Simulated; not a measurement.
SnAu₅: how the energy converges with the cutoff

SnAu₅, R32, a = 5.092 Å, c = 14.333 Å. The structure is a COD entry; whether it is the stable form wasn't checked. The program: PBEsol, PAW, cutoff varied, Γ-centred 12×12×12 mesh on 6 atoms, Gaussian smearing 0.10 eV; no spin polarisation. Single points at one geometry, the cutoff alone changed; ΔE is the energy at zero smearing over the run at 850 eV (runs within 0.3 meV/atom of it are left out). The runs up to 380 eV lie under the cutoff recommended for these PAW datasets.

| cutoff (eV) | ΔE (meV/atom) |
| --- | --- |
| 150 | ? |
| 200 | 8981.43 |
| 250 | 1115.87 |
| 300 | 99.74 |
| 350 | 6.49 |
| 380 | 2.39 |
| 420 | 1.35 |
| 460 | 0.65 |

**Question.** Assume ΔE falls exponentially with the cutoff, fit y = ln ΔE against x, the cutoff in eV, to the other rows, and predict the missing value.

**Answer.** y = 9.103, 7.017, 4.603, 1.870, 0.871, 0.300, -0.431. Means x = 337.1, y = 3.3333; Σ(Δx)² = 51743, ΣΔxΔy = -1998; the slope is their ratio. y = 16.35 − 0.03861 x, a factor of ten per 60 eV. At 150 eV this gives ΔE = 38503.33 meV/atom. The run gave 49061.79, a ratio of 0.78. Between neighbouring rows the decay runs from a factor of ten per 42 eV to one per 161 eV, so one exponential is only a rough guide.

Timing: 12 of the runs behind this (PBEsol single point; inputs of 6 atoms) needed 32 s to 4.1 min of wall time each (median 95 s), on one thread of AMD EPYC 7R43 (Zen 3) or Intel Xeon at 2.7 GHz. Launch command: `dft run input.yaml --threads 1 --pin off --max-ram 2560MiB --backend cpu --events-out ev --progress --plain --runs-dir out`. The hosts were shared with other jobs. The program was a development build.
